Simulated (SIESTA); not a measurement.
Runs of SIESTA 5.4.2 on ZnSiP2. It takes space group I-42d (No. 122, tetragonal). Conventional cell: a = 5.373 Å, b = 5.373 Å, c = 10.460 Å, α = 90.00°, β = 90.00°, γ = 90.00°. Zn (site symmetry -4) is surrounded by 4 P at 2.36 Å. P (site symmetry 2) has 2 Si at 2.25 Å and 2 Zn at 2.36 Å as nearest neighbours. Around Si (site symmetry -4) lie 4 P at 2.25 Å. The cell is a database's computed one.

| task | level | potentials or basis | cell | gap on the mesh (eV) | pressure (GPa) | largest force (eV/Å) |
| --- | --- | --- | --- | --- | --- | --- |
| band structure | PBEsol | PseudoDojo 0.4 standard (PBEsol files), DZP (energy shift 0.003 Ry; two zetas on semicore shells) | as given | (a) | 0.7 | 0.19 |
| band structure | LDA | PseudoDojo 0.4 standard (LDA files), DZP (energy shift 0.003 Ry; two zetas on semicore shells) | as given | 1.21 | (b) | 0.23 |
| single point | PBE | PseudoDojo 0.4 standard (PBE files), DZP (energy shift 0.003 Ry; two zetas on semicore shells) | atoms moved at random, drawn with an rms of 0.05 Å | 1.22 | 3.7 | 1.24 |
| single point | PBE | PseudoDojo 0.4 standard (PBE files), DZP (energy shift 0.003 Ry; two zetas on semicore shells) | as given | 1.30 | 3.6 | 0.09 |
| band structure | PBE | PseudoDojo 0.4 standard (PBE files), DZP (energy shift 0.003 Ry; two zetas on semicore shells) | as given | 1.30 | 3.6 | 0.09 |

Alike in all rows: no spin polarisation; k mesh 7 × 7 × 7; smearing fermi-dirac 0.05 eV; grid cutoff 800 Ry; energy shift 0.003 Ry.

Question: Estimate the missing entries.

Answer: (a) 1.19; (b) -1.7.

Caveats: short orbitals over semicore shells can move pressures by several GPa; the valence orbitals were made in a potential fitted to the semicore shell under them, which widens gaps by tenths of an eV or more; the basis of atomic orbitals isn't converged, which shifts pressures, moduli and gaps; an odd mesh through Γ misses points on the zone boundary, where band edges often lie (some runs).

Wall time of the runs with 8 atoms in the input: LDA band structure, 2.2 min; PBEsol band structure, 2.3 min; PBE band structure, 2.3 min; PBE single point (2 runs), 2.5 min each. They ran on one thread of Arm Neoverse V2. Launch command of the longest: `siesta ZnSiP2.fdf > ZnSiP2.out 2>&1`. The times give a sense of scale, and aren't a controlled comparison. The hosts were shared with other jobs, which can slow a run.
